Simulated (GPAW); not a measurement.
Crystal: ScGa3.

```
Ga Sc
1.0
     4.09500    0.00000    0.00000
     0.00000    4.09500    0.00000
     0.00000    0.00000    4.09500
Ga Sc
3 1
Direct
  0.50000 0.50000 0.00000
  0.50000 0.00000 0.50000
  0.00000 0.50000 0.50000
  0.00000 0.00000 0.00000
```

| Item | Value |
| --- | --- |
| Program | GPAW 26.7.0 |
| Task | relaxation of cell and atoms |
| Functional | PBEsol |
| Dispersion | D3(BJ) |
| Potentials or basis | PAW data sets generated in the run's folder for this functional |
| Cutoff | 600 eV |
| Basis | pw |
| k mesh | 7 × 7 × 7 |
| Occupations | fermi-dirac, width 0.05 eV |
| Spin | no spin polarisation |

At the start: pressure -6.0 GPa; volume 17.17 Å³/atom.

Problem. Where does the relaxation end?

Solution. Over 11 steps the energy falls by 27.4 meV/atom and the volume is 15.80 Å³/atom (-8.0 %); space group Pm-3m (No. 221, to 0.05 Å).

Step by step:
| step | energy change (eV) | largest force (eV/Å) | pressure (GPa) | volume (Å³) |
| --- | --- | --- | --- | --- |
| 1 | 0.0000 | 0.0000 | -6.04 | 68.67 |
| 2 | -0.0124 | 0.0000 | -5.75 | 68.34 |
| 3 | -0.0348 | 0.0000 | -5.15 | 67.69 |
| 4 | -0.0621 | 0.0000 | -4.22 | 66.78 |
| 5 | -0.0881 | 0.0000 | -2.94 | 65.67 |
| 6 | -0.1056 | 0.0000 | -1.32 | 64.43 |
| 7 | -0.1093 | 0.0000 | 0.57 | 63.14 |
| 8 | -0.1093 | 0.0000 | 0.56 | 63.15 |
| 9 | -0.1094 | 0.0000 | 0.54 | 63.16 |
| 10 | -0.1094 | 0.0000 | 0.51 | 63.18 |
| 11 | -0.1095 | 0.0000 | 0.47 | 63.21 |

Final structure:
```cif
data_structure
_symmetry_space_group_name_H-M 'P 1'
_symmetry_Int_Tables_number 1
_cell_length_a 3.9835
_cell_length_b 3.9835
_cell_length_c 3.9835
_cell_angle_alpha 90.000
_cell_angle_beta 90.000
_cell_angle_gamma 90.000
_cell_volume 63.21
loop_
_atom_site_label
_atom_site_type_symbol
_atom_site_fract_x
_atom_site_fract_y
_atom_site_fract_z
_atom_site_occupancy
Ga1 Ga 0.50000 0.50000 0.00000 1
Ga2 Ga 0.50000 0.00000 0.50000 1
Ga3 Ga 0.00000 0.50000 0.50000 1
Sc1 Sc 0.00000 0.00000 0.00000 1
```

Caveat: the real-space grid changes only in steps as the cell moves; pairwise dispersion overbinds metals, which lowers pressure and volume.

Run time: the PBEsol+D3(BJ) cell relaxation behind this (4 atoms in its input) took 3.1 min (wall time) on one thread of Arm Neoverse V1. The host was shared with other jobs.
